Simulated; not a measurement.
# Compressing CsCuO: a fit and a missing row

CsCuO, Cmcm, a = 6.009 Å, b = 10.711 Å, c = 5.106 Å. The structure is a COD entry; whether it is the stable form wasn't checked. The program: PBE, PAW, 420 eV, Γ-centred 6×6×6 mesh on 6 atoms, Gaussian smearing 0.02 eV; no spin polarisation. Shape and atoms are relaxed at each volume; pressure is positive in compression.

| V (Å³/atom) | P (GPa) |
| --- | --- |
| 25.744 | 1.33 |
| 26.566 | ? |
| 27.388 | 0.00 |
| 28.209 | -0.54 |
| 29.031 | -1.00 |

Q: Take V0 = 27.388 Å³/atom, fit the third-order Birch–Murnaghan form to the other rows, and predict the missing pressure.

A: With the Eulerian strain f = ½[(V0/V)^(2/3) − 1] and y = P/[3f(1 + 2f)^(5/2)], the form is the line y = B0 + 1.5 B0 (B0′ − 4) f. Rows (f, y): 0.02107, 18.98; -0.00975, 19.39; -0.01905, 19.28. Means f = -0.002577, y = 19.217; Σ(Δf)² = 0.0008820, ΣΔfΔy = -0.007883; the slope is their ratio. y = 19.19 − 8.938 f GPa, so B0 = 19.2 GPa and B0′ = 4 + 2 × (-8.938)/(3 × 19.19) = 3.69. At V = 26.566, f = 0.01026, y = 19.098 and P = 0.62 GPa. The run gave 0.64 GPa, so the fit is 0.02 GPa too low, a small miss on the scale of the series.

Wall-clock times with 6 atoms in the input, where recorded: PBE fixed-volume relaxation (4 runs), 90 s to 2.5 min each; PBE cell relaxation, 2.7 min. They ran on one thread (processor not recorded). Each time covers all that its run computed. The program was a development build.
